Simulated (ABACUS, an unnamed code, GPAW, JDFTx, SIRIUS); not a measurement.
# One calculation of PtS, 5 ways

```
Pt S
1.0
     3.49446    0.00000    0.00000
     0.00000    3.49446    0.00000
     0.00000    0.00000    6.11629
Pt S
2 2
Cartesian
  0.1123 1.7994 0.0213
  1.7274 0.0286 3.0617
  0.0041 -0.0568 1.5447
  -0.0660 -0.0155 4.6004
```

The cell comes from a database or a generator and needn't be the stable form of this composition.

Atoms were shifted at random by some hundredths of an Å from the given cell, which wasn't relaxed again for these runs.

Alike in all runs: task single point; functional PBEsol; k mesh 8 × 8 × 5; occupations fermi-dirac, width 0.05 eV; no spin polarisation; no spin-orbit coupling. Pressure is positive in compression and, in plane waves, holds the error of the finite cutoff.

```csv
program and potentials,plane-wave cutoff (eV),notes,pressure (GPa),largest force (eV/Å)
"GPAW, PAW data sets generated for this functional",600,11 valence electrons an atom on average,-2.33,2.059
"JDFTx, PseudoDojo-SR-PBEsol-0.4.1-standard with smoothed tails",1143,12 valence electrons an atom on average,-2.65,2.081
"ABACUS, PseudoDojo NC SR 0.4.1 PBEsol standard, plane waves",1143,12 valence electrons an atom on average,-2.66,2.077
"SIRIUS, PseudoDojo 0.4.1 PBEsol standard (scalar relativistic)",1152,12 valence electrons an atom on average,-2.65,2.081
"unnamed code, all-electron LAPW, scalar-relativistic",-,-,-2.46,2.085
```

Force on atom 1 (Pt), eV/Å:

```tsv
program and potentials	x	y	z
GPAW, PAW data sets generated for this functional	-1.002	-1.780	-0.263
JDFTx, PseudoDojo-SR-PBEsol-0.4.1-standard with smoothed tails	-1.032	-1.788	-0.262
ABACUS, PseudoDojo NC SR 0.4.1 PBEsol standard, plane waves	-1.033	-1.784	-0.259
SIRIUS, PseudoDojo 0.4.1 PBEsol standard (scalar relativistic)	-1.032	-1.788	-0.262
unnamed code, all-electron LAPW, scalar-relativistic	-1.031	-1.793	-0.263
```

The pressure spans -2.66 (ABACUS, PseudoDojo NC SR 0.4.1 PBEsol standard, plane waves) to -2.33 GPa (GPAW, PAW data sets generated for this functional), with all-electron results at -2.46.

Differences between rows come from potentials, basis sets and numerical settings, since the functional is the same but for its coding. Runs on potential files found faulty are left out.

The geometry is a distorted cooperite structure, with square-planar Pt and tetrahedral S. The force on the first Pt atom pulls it back towards its ideal site and is largest along y, although the atom is displaced further along x. This follows from the bonding: y lies in the local PtS plane, where displacement stretches and compresses covalent Pt 5d–S 3p bonds, whereas x points out of that plane and mainly bends them. All runs give negative pressure, so the cell would tend to contract at these atomic positions.

The close agreement among the PseudoDojo runs suggests that their shared offset in pressure from the all-electron result comes mainly from the potential rather than the code. GPAW is nearer to the all-electron pressure but further from its largest force, so accuracy in one quantity doesn't guarantee accuracy in the other. The pressure alone doesn't show whether contraction would favour the a or the c axis.

Wall times with 4 atoms in the input: PBEsol single point in the unnamed code, 7.4 min on 2 threads. The hosts were shared, so the times are rough. The unnamed code was a development build.
